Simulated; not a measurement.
This input for LaRhGe3 was spoiled on purpose:

```yaml
crystal:
  lattice:
    - [-2.2319243773, 2.2319243773, 5.0746753621]
    - [2.2319243773, -2.2319243773, 5.0746753621]
    - [2.2319243773, 2.2319243773, -5.0746753621]
  atoms:
    - { symbol: Ge, position: [0.3415452646, 0.8415452646, 0.5] }
    - { symbol: Ge, position: [0.8415452646, 0.3415452646, 0.5] }
    - { symbol: Ge, position: [0.0003619877, 0.0003619877, 0.0] }
    - { symbol: La, position: [0.579427922, 0.579427922, 0.0] }
    - { symbol: Rh, position: [0.2389121309, 0.2389121309, 0.0] }
basis:
  ecutwfc: 420
  ecutrho_ratio: 4
kpoints:
  mp_grid: { grid: [10, 10, 10] }
hamiltonian:
  xc: pbe96
scf:
  occupations: { method: gaussian, width: 0.05 }
  max_iter: 100
output:
  forces: true
  stress: true
magnetization:
  noncollinear: true
  spin_orbit: true
```

Launched as:
```sh
dft run input.yaml --threads 4 --pin off --max-ram 7168MiB --backend cpu --events-out ev --progress --plain --runs-dir out
```

**Question.** What is wrong with it?

**Answer.** An unknown functional. Against the sound input: hamiltonian.xc: "pbe" → "pbe96" (the cap on iterations is only a precaution).

What the program printed:

```
Error: YAML parse error: error: line 18 column 7: hamiltonian.xc: unknown variant `pbe96`, expected one of `lda`, `lda-pw`, `pw92`, `pbe`, `pbesol`, `rpbe`, `revpbe`, `blyp`, `pbe0`, `revpbe0`, `b3lyp`, `b3lyp5`, `hse06`, `wpbeh`, `hiss`, `lc_wpbe`, `cam_b3lyp`, `hf`, `r2scan`, `r2scanh`, `r2scan0`, `r2scan50`
  --> <input>:18:7
   |
```

The input was refused before any iteration. Run time: 0.03 s on 4 threads of Intel(R) Xeon(R) Platinum 8259CL CPU @ 2.50GHz (Skylake/Cascade Lake) (shared host), peak memory 0.027 GiB. The run before the change (PBE with spin–orbit coupling, 420 eV, 10×10×10 mesh) gave:

```tsv
run	P (GPa)	gap on the mesh (eV)	cell moment (μB)	largest force component (eV/Å)
sound	0.0	metal	0.00 (no moment typed)	0.004
```

The chain of runs began from a structure of the Materials Project database, expanded in volume; all values here are this work's own. Such entries can be computed or ordered models and not known phases.
